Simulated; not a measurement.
# AlNi: the effect of functional

Crystal: AlNi.

```
Ni Al
1.0
     2.84206    0.00000    0.00000
     0.00000    2.84206    0.00000
     0.00000    0.00000    2.84206
Ni Al
1 1
Cartesian
  1.4210 1.4210 1.4210
  0.0000 0.0000 0.0000
```

The cell isn't the ideal one: volume scaled by 0.96.

Alike in all runs:

| Item | Value |
| --- | --- |
| Program | unnamed code |
| Task | single point |
| Potentials or basis | all-electron LAPW, scalar-relativistic |
| Basis error allowed | 0.001 eV/atom |
| k mesh | 9 × 9 × 9 |
| Occupations | fermi-dirac, width 0.05 eV |
| Spin | collinear spin, ferromagnetic start |
| Starting moments | [1.0, 0.0] μB |

Problem. One run gave: pressure -2.1 GPa. Which functional did it use?
A. r2SCAN
B. LDA
C. PBEsol

Solution. B.

```csv
functional,cutoff,pressure (GPa)
LDA,265 eV (chosen from the basis error),-2.1
PBEsol,264 eV (chosen from the basis error),3.7
r2SCAN,264 eV (chosen from the basis error),4.1
```

Caveats: the starting moments weren't kept.

Wall-clock times with 2 atoms in the input: LDA single point, 9 s; PBEsol single point, 9.4 s; r2SCAN single point, 20 s. They ran on 2 threads of Arm Neoverse V1. Each time covers all that its run computed. The hosts were shared, and the program was a development build.
